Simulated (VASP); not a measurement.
# Optical spectrum of independent particles for 7 systems

PBE, independent-particle dielectric function, VASP 6.6.1. Cutoff, mesh and other numerical settings are chosen for each system.

| System | Space group | ε at zero frequency, electronic | Direct gap on the mesh (eV) |
|---|---|---|---|
| BaTiO₃ | Pm-3m | 6.80 | 1.91 |
| BP | F-43m | 9.49 | 3.41 |
| WS₂ | P6_3/mmc | 12.55 | 1.82 |
| MgSe | Fm-3m | ? | ? |
| MoSe₂ | P6_3/mmc | 14.99 | 1.43 |
| CdSe | P6_3mc | 7.89 | 0.69 |
| CdTe | F-43m | 8.93 | 0.86 |

What does the same calculation give for MgSe?

## Answer

ε at zero frequency, electronic: 7.10; Direct gap on the mesh (eV): 2.58.

Limits: The pull between electron and hole is left out; the onset follows the functional's gap, which semilocal functionals make too small; spin-orbit coupling is left out, which matters most with heavy elements; ε is a mean over the tensor's diagonal, which can differ by direction outside cubic crystals.

## Input for BP (F-43m)

INCAR.step1:
```
SYSTEM = BP
PREC = Accurate ; ENCUT = 440
ISMEAR = 0 ; SIGMA = 0.02
EDIFF = 1E-7 ; LASPH = .TRUE.
KPAR = 4 ; LWAVE = .FALSE.
LCHARG = .TRUE. ; GGA = PE
```

INCAR.step2:
```
SYSTEM = BP
PREC = Accurate ; ENCUT = 440
ISMEAR = 0 ; SIGMA = 0.05
EDIFF = 1E-6 ; LASPH = .TRUE.
KPAR = 4 ; LWAVE = .FALSE.
LCHARG = .FALSE. ; ICHARG = 11
LOPTICS = .TRUE. ; NBANDS = 44
NEDOS = 4000 ; CSHIFT = 0.1
ALGO = Normal ; GGA = PE
```

KPOINTS.step1:
```
k-points
0
Gamma
  10 10 10
```

KPOINTS.step2:
```
Automatic mesh
0
Gamma
  32 32 32
  0 0 0
```

POSCAR:
```
BP
1.0
    0.0000000000      2.2690000000      2.2690000000
    2.2690000000      0.0000000000      2.2690000000
    2.2690000000      2.2690000000      0.0000000000
P B
1 1
Direct
    0.7500000000      0.7500000000      0.7500000000
    0.0000000000      0.0000000000      0.0000000000
```

Commands (each step's output is kept before the next begins):
```
cat potpaw_PBE.64/P_GW/POTCAR potpaw_PBE.64/B_GW/POTCAR > POTCAR
cp INCAR.step1 INCAR
cp KPOINTS.step1 KPOINTS
mpirun -np 4 vasp_std > vasp.out
cp INCAR.step2 INCAR
cp KPOINTS.step2 KPOINTS
mpirun -np 4 vasp_std > vasp.out
```

Time and hardware: 7 timed runs behind this (inputs of 2 to 6 atoms) needed 36 s to 3.8 min of wall time each (median 1.8 min), on 4 MPI ranks of various AMD EPYC and Intel Xeon processors. The hosts were shared with other jobs.
